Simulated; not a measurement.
A relaxation computed with an electronic-structure code, from input to last step.

```yaml
crystal:
  lattice:
    - [5.7183826337, -3.2747478644, 0.0285630317]
    - [5.7183826337, 3.2747478644, 0.0285630317]
    - [-3.7109156731, 0.0, 6.0833596736]
  atoms:
    - { symbol: Ga, position: [0.6389868053, 0.4434702011, 0.1266873618] }
    - { symbol: Ga, position: [0.4434702011, 0.6389868053, 0.6266873618] }
    - { symbol: Ga, position: [0.2655150888, 0.1359072565, 0.1164869171] }
    - { symbol: Ga, position: [0.1359072565, 0.2655150888, 0.6164869171] }
    - { symbol: S, position: [0.9083428547, 0.0917528555, 0.9794522509] }
    - { symbol: S, position: [0.0917528555, 0.9083428547, 0.4794522509] }
    - { symbol: S, position: [0.4238811082, 0.2518059236, 0.4999364385] }
    - { symbol: S, position: [0.2518059236, 0.4238811082, 0.9999364385] }
    - { symbol: S, position: [0.5805832731, 0.758334633, 0.0102470317] }
    - { symbol: S, position: [0.758334633, 0.5805832731, 0.5102470317] }
basis:
  ecutwfc: 420
kpoints:
  mp_grid: { grid: [6, 6, 6] }
hamiltonian:
  xc: pbesol
scf:
  occupations: { method: gaussian, width: 0.02 }
output:
  forces: true
  stress: true
  eigenvalues: true
relax:
  adjacent_minimum: "off"
  f_tol: 0.005
  max_steps: 50
  cell: { stress_tol: 0.05 }
```

```bash
dft run input.yaml --threads 2 --pin off --max-ram 5120MiB --backend cpu --events-out ev --progress --plain --runs-dir out
```

Level of theory: DFT PBEsol, scalar-relativistic, plane waves, PAW.

Of 7 frames 7 are shown, positions in Å and forces in eV/Å; the SCF threshold varies from step to step. Steps run on the plane waves of an earlier cell, with a Pulay correction in the pressure. The basis is chosen afresh for the last frame, the zero of the energies, and at times for earlier ones too; energy and pressure step there, also at an unchanged geometry.

```xyz
10
Lattice="5.7184 -3.2747 0.0286 5.7184 3.2747 0.0286 -3.7109 0.0000 6.0834" Properties=species:S:1:pos:R:3:forces:R:3 pbc="T T T" step=1 free_energy_over_end_meV_per_atom=10.76 pressure_GPa=-2.68
Ga    5.7198   -0.6403    0.8016   -0.0037   -0.0118   -0.0166
Ga    3.8643    0.6403    3.8433   -0.0037    0.0118   -0.0166
Ga    1.8632   -0.4244    0.7201   -0.0034    0.0119   -0.0114
Ga    0.0078    0.4244    3.7618   -0.0034   -0.0119   -0.0114
S     2.0843   -2.6741    5.9869    0.1139    0.0726    0.1011
S     3.9397    2.6741    2.9452    0.1139   -0.0726    0.1011
S     2.0086   -0.5635    3.0606   -0.0108    0.1108   -0.0269
S     0.1532    0.5635    6.1023   -0.0108   -0.1108   -0.0269
S     7.6184    0.5821    0.1006   -0.0960    0.0508   -0.0462
S     5.7630   -0.5821    3.1423   -0.0960   -0.0508   -0.0462
10
Lattice="5.6124 -3.2125 0.0167 5.6124 3.2125 0.0167 -3.6541 0.0000 5.9677" Properties=species:S:1:pos:R:3:forces:R:3 pbc="T T T" step=2 free_energy_over_end_meV_per_atom=0.86 pressure_GPa=-0.54
Ga    5.6147   -0.6349    0.7745   -0.0317    0.0462    0.0164
Ga    3.7877    0.6349    3.7584   -0.0317   -0.0462    0.0164
Ga    1.8189   -0.4151    0.7001    0.0198   -0.0532    0.0296
Ga   -0.0082    0.4151    3.6839    0.0198    0.0532    0.0296
S     1.9958   -2.6432    5.8198    0.0531    0.0346    0.0933
S     3.8228    2.6432    2.8360    0.0531   -0.0346    0.0933
S     1.9653   -0.6004    3.0150   -0.0265    0.0498   -0.0332
S     0.1382    0.6004    5.9989   -0.0265   -0.0498   -0.0332
S     7.5212    0.5453    0.1068   -0.0148    0.0593   -0.1061
S     5.6941   -0.5453    3.0907   -0.0148   -0.0593   -0.1061
10
Lattice="5.5700 -3.1989 0.0176 5.5700 3.1989 0.0176 -3.6259 0.0000 5.9863" Properties=species:S:1:pos:R:3:forces:R:3 pbc="T T T" step=3 free_energy_over_end_meV_per_atom=-0.08 pressure_GPa=0.07
Ga    5.5714   -0.6207    0.7752    0.0027    0.0188   -0.0062
Ga    3.7584    0.6207    3.7683    0.0027   -0.0188   -0.0062
Ga    1.8064   -0.4206    0.7104    0.0055   -0.0263   -0.0051
Ga   -0.0066    0.4206    3.7036    0.0055    0.0263   -0.0051
S     1.9759   -2.6305    5.8567   -0.0307   -0.0114    0.0060
S     3.7888    2.6305    2.8636   -0.0307    0.0114    0.0060
S     1.9455   -0.6092    3.0202    0.0201   -0.0158    0.0065
S     0.1326    0.6092    6.0134    0.0201    0.0158    0.0065
S     7.4751    0.5429    0.0896    0.0023    0.0044   -0.0011
S     5.6622   -0.5429    3.0828    0.0023   -0.0044   -0.0011
10
Lattice="5.5657 -3.1995 0.0179 5.5657 3.1995 0.0179 -3.6227 0.0000 5.9884" Properties=species:S:1:pos:R:3:forces:R:3 pbc="T T T" step=4 free_energy_over_end_meV_per_atom=-0.14 pressure_GPa=0.04
Ga    5.5678   -0.6199    0.7742    0.0056    0.0017   -0.0142
Ga    3.7564    0.6199    3.7684    0.0056   -0.0017   -0.0142
Ga    1.8058   -0.4233    0.7103    0.0012   -0.0047   -0.0132
Ga   -0.0055    0.4233    3.7045    0.0012    0.0047   -0.0132
S     1.9696   -2.6339    5.8646   -0.0156   -0.0033    0.0121
S     3.7809    2.6339    2.8704   -0.0156    0.0033    0.0121
S     1.9456   -0.6120    3.0208    0.0047   -0.0088    0.0084
S     0.1343    0.6120    6.0150    0.0047    0.0088    0.0084
S     7.4714    0.5424    0.0873    0.0041   -0.0049    0.0070
S     5.6600   -0.5424    3.0815    0.0041    0.0049    0.0070
10
Lattice="5.5608 -3.1964 0.0135 5.5608 3.1964 0.0135 -3.6243 0.0000 5.9937" Properties=species:S:1:pos:R:3:forces:R:3 pbc="T T T" step=5 free_energy_over_end_meV_per_atom=-0.22 pressure_GPa=0.00
Ga    5.5654   -0.6178    0.7642    0.0056    0.0005    0.0097
Ga    3.7533    0.6178    3.7610    0.0056   -0.0005    0.0097
Ga    1.8081   -0.4253    0.7012   -0.0027   -0.0136    0.0065
Ga   -0.0040    0.4253    3.6980   -0.0027    0.0136    0.0065
S     1.9461   -2.6427    5.8854   -0.0025   -0.0001   -0.0003
S     3.7582    2.6427    2.8886   -0.0025    0.0001   -0.0003
S     1.9439   -0.6168    3.0177   -0.0001   -0.0017   -0.0111
S     0.1318    0.6168    6.0146   -0.0001    0.0017   -0.0111
S     7.4721    0.5351    0.0779   -0.0004    0.0049   -0.0048
S     5.6599   -0.5351    3.0747   -0.0004   -0.0049   -0.0048
10
Lattice="5.5615 -3.1963 0.0137 5.5615 3.1963 0.0137 -3.6245 0.0000 5.9933" Properties=species:S:1:pos:R:3:forces:R:3 pbc="T T T" step=6 free_energy_over_end_meV_per_atom=-0.23 pressure_GPa=0.00
Ga    5.5673   -0.6177    0.7648   -0.0037   -0.0022   -0.0024
Ga    3.7550    0.6177    3.7615   -0.0037    0.0022   -0.0024
Ga    1.8074   -0.4276    0.7012    0.0018    0.0044    0.0016
Ga   -0.0049    0.4276    3.6978    0.0018   -0.0044    0.0016
S     1.9460   -2.6429    5.8861    0.0011   -0.0013    0.0001
S     3.7582    2.6429    2.8895    0.0011    0.0013    0.0001
S     1.9438   -0.6153    3.0168    0.0013    0.0000    0.0001
S     0.1315    0.6153    6.0135    0.0013    0.0000    0.0001
S     7.4738    0.5344    0.0779   -0.0006   -0.0025    0.0006
S     5.6616   -0.5344    3.0745   -0.0006    0.0025    0.0006
10
Lattice="5.5615 -3.1963 0.0137 5.5615 3.1963 0.0137 -3.6245 0.0000 5.9933" Properties=species:S:1:pos:R:3:forces:R:3 pbc="T T T" step=7 free_energy_over_end_meV_per_atom=0.00 pressure_GPa=0.00
Ga    5.5673   -0.6177    0.7648   -0.0037   -0.0022   -0.0024
Ga    3.7550    0.6177    3.7615   -0.0037    0.0022   -0.0024
Ga    1.8074   -0.4276    0.7012    0.0018    0.0045    0.0016
Ga   -0.0049    0.4276    3.6978    0.0018   -0.0045    0.0016
S     1.9460   -2.6429    5.8861    0.0010   -0.0013    0.0000
S     3.7582    2.6429    2.8895    0.0010    0.0013    0.0000
S     1.9438   -0.6153    3.0168    0.0013   -0.0002    0.0002
S     0.1315    0.6153    6.0135    0.0013    0.0002    0.0002
S     7.4738    0.5344    0.0779   -0.0005   -0.0026    0.0006
S     5.6616   -0.5344    3.0745   -0.0005    0.0026    0.0006
```

The run took 4 min on 2 threads of Arm Neoverse V2 (shared host), peak memory 0.88 GiB.